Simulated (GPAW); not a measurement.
Runs of GPAW 26.7.0 on Ta2N. The structure is trigonal, space group P-3m1 (No. 164). The conventional cell has a = 3.113 Å, b = 3.113 Å, c = 4.870 Å, α = 90.00°, β = 90.00°, γ = 120.00°. Around Ta (site symmetry 3m) lie 3 N at 2.18 Å. N (site symmetry -3m) has 6 Ta at 2.18 Å as nearest neighbours. The cell comes from a database or a generator and needn't be the stable form of this composition.

```tsv
level	gap on the mesh (eV)	pressure (GPa)	relaxed volume (Å³/atom)	largest force (eV/Å)
PBEsol	none	0.1	(b)	0.01
PBEsol+D4	none	0.2	13.11	0.01
PBEsol+D3(BJ)+ATM	none	0.1	12.96	0.01
PBEsol+D3	none	0.1	(a)	0.01
PBEsol+D3(BJ)	none	0.0	12.91	0.01
```

Alike in all rows: task relaxation of cell and atoms; potentials or basis PAW data sets generated in the run's folder for this functional, pw; no spin polarisation; cell relaxed; k mesh 7 × 7 × 4; cutoff (eV) 800; smearing fermi-dirac 0.05 eV.

**Question.** Fill in the values left out.

**Answer.** (a) 12.95; (b) 13.20.

Caveats: the real-space grid changes only in steps as the cell moves; pairwise dispersion overbinds metals, which lowers pressure and volume (some runs).

A k mesh can miss the band edges, and the runs leave out spin-orbit coupling on Ta.

A gap of «none» marks a metal or a gap under the smearing width.

Cost: 5 timed runs behind this (inputs of 3 atoms) needed 2.3 to 4.4 min of wall time each (median 2.8 min), on one thread of Arm Neoverse V2. Among them: PBEsol+D3(BJ) cell relaxation, 2.3 min; PBEsol+D3 cell relaxation, 2.7 min; PBEsol cell relaxation, 2.8 min; PBEsol+D4 cell relaxation, 4.4 min. The times give a sense of scale, and aren't a controlled comparison. The hosts were shared with other jobs.
